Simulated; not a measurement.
# FeClO

Method: PBE+U (U_eff = 4 eV on Fe 3d), scalar-relativistic; collinear spin; PAW, 420 eV, 6×6×4 k-mesh, Gaussian smearing of 0.05 eV; PAW files: the program's generated set soft_2.

```
CELL_PARAMETERS angstrom
3.33608 0.00000 0.00000
0.00000 3.85147 0.00000
0.00000 0.00000 8.96346
ATOMIC_POSITIONS crystal
Fe 0.50000 0.00000 0.10481
Fe 0.00000 0.50000 0.89519
Cl 0.00000 0.00000 0.29744
Cl 0.50000 0.50000 0.70256
O 0.00000 0.00000 0.95954
O 0.50000 0.50000 0.04046
```

The chain of runs began from a cell as deposited in COD, expanded in volume. The relaxation kept the space group but changed the cell's proportions, one axis by 10 % at equal volume, so the results may not describe the measured structure. The database's entry of this formula in the relaxed cell's space group, Pmmn, has axes of 3.302 × 3.780 × 7.917 Å and 16.47 Å³/atom (1970), the relaxed one 3.336 × 3.851 × 8.963 Å and 19.20.

Magnetic state: antiferromagnetic, site spin moments Fe -3.86, 3.86; Cl -0.18, 0.18 μB.

At this volume the pressure is -0.04 GPa.

The cell has space group Pmmn (read at 0.01 Å). In it the stress is -0.06, -0.06, 0.01, 0.00, 0.00, 0.00 GPa and the largest force component 0.003 eV/Å. Each change below starts from this cell, without further relaxation. Stress is in GPa, positive in compression, in the order xx, yy, zz, yz, xz, xy; energies are counted from the cell above.

Problem. What happens when atom 2 (Fe) is moved by 0.20 Å along y?

Solution. The energy changes by 164.6 meV per cell, and the force on it along the shift is -1.890 eV/Å (−F/u = 9.45 eV/Å²). Stress: -0.01, 2.71, 0.21, 1.95, 0.00, 0.00. The gap on the mesh goes from 1.31 eV to 1.23 eV.
```tsv
atom	Fx (eV/Å)	Fy	Fz
Fe1	0.000	0.321	0.085
Fe2	0.000	-1.890	-0.491
Cl3	0.000	0.007	-0.028
Cl4	0.000	0.071	0.079
O5	0.000	1.442	0.335
O6	0.000	0.049	0.021
```
In a harmonic crystal the energy would rise by −½F·u = ½ × 9.45 × 0.20² eV = 189.0 meV, close to the run's value; the rest is anharmonic or numerical.

Problem. What stress follows from an engineering strain of 2 % in yz, atoms carried along?

Solution. -0.05, -0.04, 0.01, -0.59, 0.00, 0.00 GPa; the energy changes by 4.2 meV per cell.
```tsv
atom	Fx (eV/Å)	Fy	Fz
Fe1	0.000	-0.114	-0.001
Fe2	0.000	0.114	0.001
Cl3	0.000	-0.038	0.000
Cl4	0.000	0.038	0.000
O5	0.000	0.005	0.002
O6	0.000	-0.005	-0.002
```
The change of the stress over the strain gives a clamped-atom stiffness of about 29 GPa for this component.
In a harmonic crystal the energy would rise by V(½Cε² − σ₀ε), with σ₀ the stress of the unstrained cell, = 4.2 meV, which matches.

Problem. All atoms and the cell are disturbed at random:
```xyz
6
Lattice="3.3004 0.0038 0.0199 0.0044 3.8325 -0.0007 0.0534 -0.0017 8.9244" Properties=species:S:1:pos:R:3 pbc="T T T"
Fe    1.6539   -0.1255    0.8422
Fe    0.0282    1.8086    7.8221
Cl   -0.0764    0.2500    2.4803
Cl    1.8241    1.8392    6.8072
O    -0.0745   -0.0234    8.5961
O     1.7622    2.0003    0.2540
```
Give the energy change, the stress and the forces.

Solution. 4084.7 meV per cell; stress 33.25, 5.58, 24.93, 0.04, 7.30, 0.24 GPa. The gap on the mesh goes from 1.31 eV to zero (metallic). Spin moments: Fe -3.58, 3.39; Cl -0.15, 0.16; O 0.07 μB.
| atom | Fx (eV/Å) | Fy | Fz |
| --- | --- | --- | --- |
| Fe1 | -0.936 | 1.339 | 0.782 |
| Fe2 | 5.595 | -0.081 | 8.741 |
| Cl3 | 0.284 | -0.104 | 0.922 |
| Cl4 | -5.674 | 0.162 | -11.030 |
| O5 | 1.771 | 0.439 | -1.400 |
| O6 | -1.038 | -1.756 | 1.986 |

With a Hubbard U or exact exchange the result depends on the state in which the open shell ends, and a lower one can't be excluded. Site moments are of spin, integrated over atomic spheres. The structure is built of weakly bound layers, and this functional has no dispersion term, so their spacing and all that hangs on it (volume, the soft elastic constants, low modes, dielectric constants) are poorly given.

Run times: 4 timed runs behind this (inputs of 6 atoms) took 19 to 97 s of wall time each, on 4 threads of Arm Neoverse V1. Launch command: `dft run input.yaml --threads 4 --pin off --max-ram 7168MiB --backend cpu --events-out ev --progress --plain --runs-dir out`. The hosts were shared, so the times are rough. The program was a development build.
